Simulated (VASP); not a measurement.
**BaO: single point with LDA**

BaO:

```
Ba O
1.0
     4.58160    0.00000    0.00000
    -2.29080    3.96778    0.00000
     0.00000    0.00000    5.78750
Ba O
2 2
Direct
  0.66667 0.33333 0.43757
  0.33333 0.66667 0.93757
  0.66667 0.33333 0.93743
  0.33333 0.66667 0.43743
```

The cell comes from a database or a generator and needn't be the stable form of this composition.

```json
{"Program": "VASP 6.6.1", "Task": "single point", "Functional": "LDA", "Potentials or basis": "VASP PAW LDA potentials, release 64 (Ba_sv, O)", "Cutoff": "520 eV", "k mesh": "9 × 9 × 6", "Occupations": "gaussian, width 0.05 eV", "Spin": "no spin polarisation", "Dipole correction": "no", "Further INCAR settings": "ALGO = Fast; EDIFF = 1e-06; NBANDS = 24"}
```

```
Pressure               : -4.9 GPa
Band gap on the k mesh : 2.00 eV, indirect (least direct gap 2.14 eV)
```

Stress tensor (GPa, compression positive):
```
-4.34  0.00  0.00
 0.00 -4.34  0.00
 0.00  0.00 -6.14
```

Levels at points of the mesh, in eV from the valence-band top:
| k point | band 14 | band 15 | band 16 | band 17 | band 18 | band 19 |
| --- | --- | --- | --- | --- | --- | --- |
| (0.00, 0.00, 0.00) | -0.97 | -0.39 | -0.15 | 2.00 | 4.65 | 4.65 |
| (0.00, 0.00, 0.50) | -1.23 | -1.17 | -1.17 | 3.43 | 3.43 | 6.06 |

Run time: 2.9 min on 1 thread of Intel(R) Xeon(R) Platinum 8488C (Sapphire Rapids) (shared host), peak memory 0.26 GiB.

Caveat: spin-orbit coupling is left out, which moves the levels of the heavy elements; an odd mesh through Γ misses points on the zone boundary, where band edges often lie. As with any semilocal functional, this LDA gap is likely too small.
